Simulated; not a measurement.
An input and the part of its output that reports the observables at the nuclei.

The start is an entry of the Crystallography Open Database (COD).

```yaml
crystal:
  lattice:
    - [9.143, 0.0, 0.0]
    - [0.0, 10.59, 0.0]
    - [0.0, 0.0, 9.107]
  atoms:
    - { symbol: K, position: [0.05, 0.958, 0.207] }
    - { symbol: K, position: [0.45, 0.042, 0.707] }
    - { symbol: K, position: [0.55, 0.542, 0.293] }
    - { symbol: K, position: [0.95, 0.458, 0.793] }
    - { symbol: K, position: [0.95, 0.042, 0.793] }
    - { symbol: K, position: [0.55, 0.958, 0.293] }
    - { symbol: K, position: [0.45, 0.458, 0.707] }
    - { symbol: K, position: [0.05, 0.542, 0.207] }
    - { symbol: K, position: [0.143, 0.25, 0.412] }
    - { symbol: K, position: [0.357, 0.75, 0.912] }
    - { symbol: K, position: [0.643, 0.25, 0.088] }
    - { symbol: K, position: [0.857, 0.75, 0.588] }
    - { symbol: V, position: [0.215, 0.25, 0.985] }
    - { symbol: V, position: [0.285, 0.75, 0.485] }
    - { symbol: V, position: [0.715, 0.25, 0.515] }
    - { symbol: V, position: [0.785, 0.75, 0.015] }
    - { symbol: S, position: [0.0, 0.25, 0.076] }
    - { symbol: S, position: [0.5, 0.75, 0.576] }
    - { symbol: S, position: [0.5, 0.25, 0.424] }
    - { symbol: S, position: [0.0, 0.75, 0.924] }
    - { symbol: S, position: [0.203, 0.25, 0.753] }
    - { symbol: S, position: [0.297, 0.75, 0.253] }
    - { symbol: S, position: [0.703, 0.25, 0.747] }
    - { symbol: S, position: [0.797, 0.75, 0.247] }
    - { symbol: S, position: [0.331, 0.094, 0.051] }
    - { symbol: S, position: [0.169, 0.906, 0.551] }
    - { symbol: S, position: [0.831, 0.406, 0.449] }
    - { symbol: S, position: [0.669, 0.594, 0.949] }
    - { symbol: S, position: [0.669, 0.906, 0.949] }
    - { symbol: S, position: [0.831, 0.094, 0.449] }
    - { symbol: S, position: [0.169, 0.594, 0.551] }
    - { symbol: S, position: [0.331, 0.406, 0.051] }
kpoints:
  mp_grid: { grid: [3, 3, 3] }
scf:
  occupations: { method: fermi_dirac, width: 0.02 }
hamiltonian:
  xc: pbe
  pseudopotentials: { kind: paw }
output:
  forces: true
  stress: true
  populations: true
  efg:
    quadrupole_moments_barn: { K: 0.0603, V: -0.052, S: -0.0694 }
    contact_densities: true
relax:
  f_tol: 0.02
  max_steps: 60
```

```sh
dft run input.yaml --threads 4 --pin off --max-ram 8192MiB --backend cpu --events-out ev --progress --plain --runs-dir out
```

The run relaxes the ions first, and the block belongs to the relaxed positions.

Of the output, the block on the nuclei alone is shown; the set-up, the SCF iterations, energies, forces and stress are cut. One atom of each set with nearly equal values is shown.

```
--- PAW observables at the nuclei: V_zz in 10²¹ V/m², potentials from the cell's mean, atoms counted from 1 ---
  atom   1  K  V_zz =    +1.199531   η = 0.7305   by run symmetry: allowed   C_q = +1.7490 MHz
            electrostatic potential = -2063.628995 V   contact ρ = 34767.100880 e/Å³
  atom   9  K  V_zz =    +1.753334   η = 0.5568   by run symmetry: allowed   C_q = +2.5564 MHz
            electrostatic potential = -2063.203071 V   contact ρ = 34766.926774 e/Å³
  atom  13  V  V_zz =    -0.647640   η = 0.7583   by run symmetry: allowed   C_q = +0.8143 MHz
            electrostatic potential = -2684.596987 V   contact ρ = 66013.211936 e/Å³
  atom  17  S  V_zz =    +0.810761   η = 0.5139   by run symmetry: allowed   C_q = -1.3605 MHz
            electrostatic potential = -1630.743650 V   contact ρ = 19767.531748 e/Å³
  atom  21  S  V_zz =    +1.565316   η = 0.4773   by run symmetry: allowed   C_q = -2.6267 MHz
            electrostatic potential = -1630.870802 V   contact ρ = 19767.182660 e/Å³
  atom  25  S  V_zz =    +0.777863   η = 0.1590   by run symmetry: allowed   C_q = -1.3053 MHz
            electrostatic potential = -1630.786735 V   contact ρ = 19767.943863 e/Å³
```

The relaxation (5 steps) took 1.7 min of wall time (6 min of CPU time) and 3.4 GiB at its peak, on 4 threads of Intel Xeon Platinum 8259CL CPU @ 2.50GHz (Skylake/Cascade Lake) (x86_64; 16 cores open to the job, memory cap 8.0 GiB, no GPU), a shared host with a load of 0.5 a core.
